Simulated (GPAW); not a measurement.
# Ag (Fm-3m) in GPAW: notebook

The runs below take Ag through equation of state, with PBE, PBEsol+D3(BJ).

Everything below comes from runs of GPAW 26.7.0. Logs are shortened: lines on timing, memory, paths and dates and some standing lists are left out, and cuts for length are marked. The log counts tension as positive stress, the text compression.

**1. The structure**

It takes space group Fm-3m (No. 225, cubic). The conventional cell has a = 4.085 Å, b = 4.085 Å, c = 4.085 Å, α = 90.00°, β = 90.00°, γ = 90.00°. Around Ag (site symmetry m-3m) lie 12 Ag at 2.89 Å.

**2. Equation of state, PBE**

Input file run.py:

```python
from ase.eos import EquationOfState
from ase.io import Trajectory, read
from ase.units import GPa
from gpaw import GPAW, PW

atoms = read('Ag.xyz')

traj = Trajectory('eos.traj', 'w')
volumes, energies = [], []
for x in [0.94, 0.96, 0.98, 1.0, 1.02, 1.04, 1.06]:
    a = atoms.copy()
    a.set_cell(atoms.cell * x**(1 / 3), scale_atoms=True)
    calc = GPAW(mode=PW(600),
                xc='PBE',
                kpts={'size': (11, 11, 11), 'gamma': True},
                occupations={'name': 'fermi-dirac', 'width': 0.05},
                nbands=18,
                convergence={'density': 1e-05, 'energy': 1e-05},
                maxiter=150,
                txt=f'eos-{x:.2f}.txt')
    a.calc = calc
    energies.append(a.get_potential_energy(force_consistent=True))
    volumes.append(a.get_volume())
    p = -a.get_stress()[:3].mean() / GPa
    calc.write(f'eos-{x:.2f}.gpw')
    traj.write(a)
    print(f'{x:.2f} {volumes[-1]:10.4f} A^3 {energies[-1]:14.6f} eV {p:9.3f} GPa', flush=True)

v0, e0, B = EquationOfState(volumes, energies, eos='birchmurnaghan').fit()
print(f'V0 = {v0:.4f} A^3, E0 = {e0:.6f} eV, B0 = {B / GPa:.2f} GPa')
```

Input file Ag.xyz:

```xyz
1
Lattice="0.0000000000 2.0427500000 2.0427500000 2.0427500000 0.0000000000 2.0427500000 2.0427500000 2.0427500000 0.0000000000" Properties=species:S:1:pos:R:3 pbc="T T T"
Ag     0.0000000000      0.0000000000      0.0000000000
```

Potentials or basis: GPAW PAW data sets (gpaw-data 1.2.1), pw.

Started as:

```console
$ OMP_NUM_THREADS=1 python run.py
```

What it wrote:

```text
__  _  _
 | _ |_)|_||  |
 |__||  | ||/\| - 26.7.0

Input parameters:
  mode=PW(ecut=600.0),
  convergence={'density': 1e-05, 'energy': 1e-05},
  kpts=MonkhorstPack(size=(11, 11, 11), gamma=True),
  maxiter=150,
  nbands=18,
  occupations=Occupations(name='fermi-dirac', width=0.05),
  xc=XC(name='PBE')

Diagonalizing LCAO Hamiltonian
Converting LCAO to pw mode

       Ag

Atoms  # Å, Bohr magnetons
|   | symbol |        x |        y |        z |    initial magnetic moments |
|---|--------|----------|----------|----------|-----------------------------|
| 0 |     Ag | 0.000000 | 0.000000 | 0.000000 | ( 0.0000,  0.0000,  0.0000) |

Unit cell  # Å
| periodic |        x |        y |        z |  lengths |    angles |
|----------|----------|----------|----------|----------|-----------|
|      yes | 0.000000 | 2.001050 | 2.001050 | 2.829911 | 60.000000 |
|      yes | 2.001050 | 0.000000 | 2.001050 | 2.829911 | 60.000000 |
|      yes | 2.001050 | 2.001050 | 0.000000 | 2.829911 | 60.000000 |

Number of symmetries: 48
[... 51 lines left out ...]

BZ-sampling:
  Number of BZ points: 1331
  Number of IBZ points: 56

  Monkhorst-Pack size: [11, 11, 11]
  Monkhorst-Pack shift: [0, 0, 0]

K-points  # in reciprocal-cell coordinates
|     |                                coordinates |     weight |
|-----|--------------------------------------------|------------|
|   0 | (  0.00000000,   0.00000000,   0.00000000) | 0.00075131 |
|   1 | (  0.09090909,   0.09090909,   0.00000000) | 0.00450789 |
|   2 | (  0.09090909,   0.09090909,   0.09090909) | 0.00601052 |
|   3 | (  0.18181818,   0.09090909,   0.09090909) | 0.00901578 |
|   4 | (  0.18181818,   0.18181818,   0.00000000) | 0.00450789 |
|   5 | (  0.18181818,   0.18181818,   0.09090909) | 0.01803156 |
|   6 | (  0.18181818,   0.18181818,   0.18181818) | 0.00601052 |
|   7 | (  0.27272727,   0.18181818,   0.09090909) | 0.01803156 |
|   8 | (  0.27272727,   0.18181818,   0.18181818) | 0.01803156 |
|   9 | (  0.27272727,   0.27272727,   0.00000000) | 0.00450789 |
| ... |                                            |            |
|  55 | (  0.45454545,   0.45454545,   0.45454545) | 0.00601052 |

Plane wave coefficients: 543
Cutoff: 600.0 eV

Spin-components: 1 (collinear spins)
Bands:           18
Projectors:      6
Spin-degeneracy: 2
Datatype:        complex128

Parallelization:
  kpt:    1
  domain: 1
  band:   1

Density:
  Valence electrons: 17.0
  Components: 1
  Grid points: [16 16 16]
  Charge: 0.0  # |e|

Potential:
  Grid points: [16 16 16]

species:
  Ag:
    name:    Silver
    Z:       47.0
    valence: 17
    core:    30
    charge:  0.0  # [|e|]
    compensation charges:
      type: gauss
      rc: 0.40  # [Å]
      lmax: 2
    cutoffs:
      filter: 2.35  # [Å]
      core: 2.19  # [Å]
    projectors
    | kind |    occ | energy [eV] | rcut [Å] |
    |------|--------|-------------|----------|
    |   5s |  1.000 |      -4.401 |    1.286 |
    |   4p |  6.000 |     -58.577 |    1.328 |
    |   5p |  0.000 |      -0.738 |    1.328 |
    |   4d | 10.000 |      -7.446 |    1.180 |
    |    s |        |      22.811 |    1.286 |
    |    d |        |      19.766 |    1.180 |

    Using partial waves for Ag as LCAO basis

Reference energy: -144597.826354  # eV

eigensolver:
  PPCG
  Converge bands: occupied
  niter=2

density mixing:
  MSR1-Mixer
  Pratt-step length: 0.05
  Maximum mixing coefficient: 0.75
  Old densities: 10
  SVD Regularization: 0.005
  Good broyden scale: 1.0
  Trust region scale: 1.0
  Backstep threshold: 4.0
  History deletion threshold: 6.0
  Fourier metric: weight=20.0, sigma=0.015

occupation numbers:
  Fermi-Dirac:
    width: 0.0500  # eV

poisson solver:
  ecut: 4800.0  # eV

xc functional:
  name: PBE with 2 nearest neighbor stencil

convergence criteria:
- Maximum integral of absolute [dens]ity change: 1e-05 electrons / valence electron
- Maximum [total energy] change in last 3 cyles: 1e-05 eV / valence electron
- Maximum integral of absolute [eigenst]ate change: 4e-08 eV^2 / valence electron
maximum number of iterations: 150

SCF iterations
|iter     | |      energy | eigst |  dens |
|---------|-|-------------|-------|-------|
|iter:   1| |   -3.081996 | -0.55 |       |
|iter:   2| |   -3.015510 | -3.51 | -1.30 |
|iter:   3| |   -2.810334 | -3.11 | -1.35 |
|iter:   4| |   -2.807149 | -4.27 | -2.14 |
|iter:   5| |   -2.806264 | -4.29 | -2.40 |
|iter:   6| |   -2.806266 | -6.99 | -3.86 |
|iter:   7| |   -2.806266c| -7.39 | -4.12 |
|iter:   8| |   -2.806266c| -8.87c| -5.39c|

Converged in 8 steps
Energy contributions relative to reference atoms: (reference = -144597.826354)

Energy contributions:
  Kinetic:           2.098727
  Coulomb:          -2.703835
  Zero:              0.169414
  External:          0.000000
  Xc:               -2.369684
  Entropy:          -0.001775
  Spinorbit:         0.000000
  ----------------------------
  Free energy:      -2.807154
  Extrapolated:     -2.806266

dipole moment: (-12.522153, -12.522153, -12.522153)  # |e|*Ang

Fermi level: 9.348
Eigenvalues  # (at kpt = [0.000, 0.000, 0.000])
| band index |      eig [eV] | occ [0-2] |
|------------|---------------|-----------|
|          0 |       -46.391 |     2.000 |
|          1 |       -46.391 |     2.000 |
|          2 |       -46.391 |     2.000 |
|          3 |         0.889 |     2.000 |
|          4 |         4.126 |     2.000 |
|          5 |         4.126 |     2.000 |
[... 10 lines left out ...]
|         16 |        35.447 |     0.000 |
|         17 |        41.289 |     0.000 |

No gap
No difference between direct/indirect transitions

Stress tensor  # eV/Ang^3
|         x |         y |         z |
|-----------|-----------|-----------|
| -0.080348 |  0.000000 |  0.000000 |
|  0.000000 | -0.080348 | -0.000000 |
|  0.000000 | -0.000000 | -0.080348 |

# Writing to eos-0.94.gpw (mode='')
```

It took 90 s on 1 thread of Arm Neoverse V1, shared host; peak memory 0.22 GiB.

What came out:

| Property | Result |
| --- | --- |
| Equilibrium volume | 17.79 Å³/atom |
| Bulk modulus | 90 GPa |
| Pressure derivative of the bulk modulus | 6.2 |

Energy against volume, from the lowest point:
```csv
volume (Å³/atom),energy (meV/atom)
16.025,62.59
16.366,38.69
16.707,21.24
17.048,9.43
17.389,2.56
17.730,0.00
18.071,1.18
```

PBE usually gives volumes a little too large and moduli too small. Zero-point motion and thermal expansion aren't in these numbers.

**3. Equation of state, PBEsol+D3(BJ)**

Changes to run.py since step 2:

```diff
@@ -1 +1,2 @@
+from ase.calculators.mixing import SumCalculator
 from ase.eos import EquationOfState
@@ -3,5 +4,8 @@
 from ase.units import GPa
-from gpaw import GPAW, PW
+from dftd3.ase import DFTD3
+from gpaw import GPAW, PW, setup_paths
 
-atoms = read('Ag.xyz')
+setup_paths.insert(0, '.')
+
+atoms = read('POSCAR')
 
@@ -13,3 +17,3 @@
     calc = GPAW(mode=PW(600),
-                xc='PBE',
+                xc='PBEsol',
                 kpts={'size': (11, 11, 11), 'gamma': True},
@@ -20,4 +24,4 @@
                 txt=f'eos-{x:.2f}.txt')
-    a.calc = calc
-    energies.append(a.get_potential_energy(force_consistent=True))
+    a.calc = SumCalculator([calc, DFTD3(method='pbesol', damping='d3bj')])
+    energies.append(a.get_potential_energy())
     volumes.append(a.get_volume())
```

Input file POSCAR:

```
Ag
1.0
    0.0000000000      2.0427500000      2.0427500000
    2.0427500000      0.0000000000      2.0427500000
    2.0427500000      2.0427500000      0.0000000000
Ag
1
Direct
    0.0000000000      0.0000000000      0.0000000000
```

Potentials or basis: PAW data sets generated in the run's folder for this functional, pw.

Started as:

```console
$ gpaw-setup -f PBEsol Ag
$ OMP_NUM_THREADS=1 python run.py
```

It took 92 s on 1 thread of Arm Neoverse V1, shared host; peak memory 0.2 GiB.

It converged, with:

* Equilibrium volume: 15.89 Å³/atom (rough: see the caveat)
* Bulk modulus: 141 GPa (rough)

Energy against volume, from the lowest point:
```tsv
volume (Å³/atom)	energy (meV/atom)
16.025	0.00
16.366	5.38
16.707	15.96
17.048	31.14
17.389	50.27
17.730	72.78
18.071	98.17
```

Caveat: the minimum lies near or beyond the end of the volumes run.
